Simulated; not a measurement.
Compressing LiCoO$_{2}$: a fit and a missing row

LiCoO$_{2}$, R-3m, a = 2.809 Å, c = 13.946 Å. The structure is a COD entry; whether it is the stable form wasn't checked. The program: r2SCAN, PAW, 500 eV, Γ-centred 12×12×12 mesh on 4 atoms, Gaussian smearing 0.02 eV; no spin polarisation. Shape and atoms are relaxed at each volume; pressure is positive in compression.

```tsv
V (Å³/atom)	P (GPa)
7.464	?
7.702	5.14
7.941	0.02
8.179	-4.37
8.417	-8.10
```

Q: Take V0 = 7.941 Å³/atom, count pressures from its P0 = 0.02 GPa, fit the third-order Birch–Murnaghan form to the other rows, and predict the missing pressure.

A: With the Eulerian strain f = ½[(V0/V)^(2/3) − 1] and y = (P − P0)/[3f(1 + 2f)^(5/2)], the form is the line y = B0 + 1.5 B0 (B0′ − 4) f. Rows (f, y): 0.01029, 157.6; -0.00975, 157.7; -0.01903, 156.7. Means f = -0.006163, y = 157.33; Σ(Δf)² = 0.0004491, ΣΔfΔy = 0.01122; the slope is their ratio. y = 157.5 + 24.98 f GPa, so B0 = 157.5 GPa and B0′ = 4 + 2 × (24.98)/(3 × 157.5) = 4.11. At V = 7.464, f = 0.02108, y = 158.03 and P = 11.10 GPa. The run gave 11.23 GPa, so the fit is 0.13 GPa too low, a small miss on the scale of the series. The form still works here, 33 % of the fitted range beyond its end.

Wall times with 4 atoms in the input, where recorded: r2SCAN cell relaxation, 61 s; r2SCAN fixed-volume relaxation (4 runs), 64 to 99 s each. They ran on one thread (processor not recorded). Each time covers all that its run computed. The program was a development build.
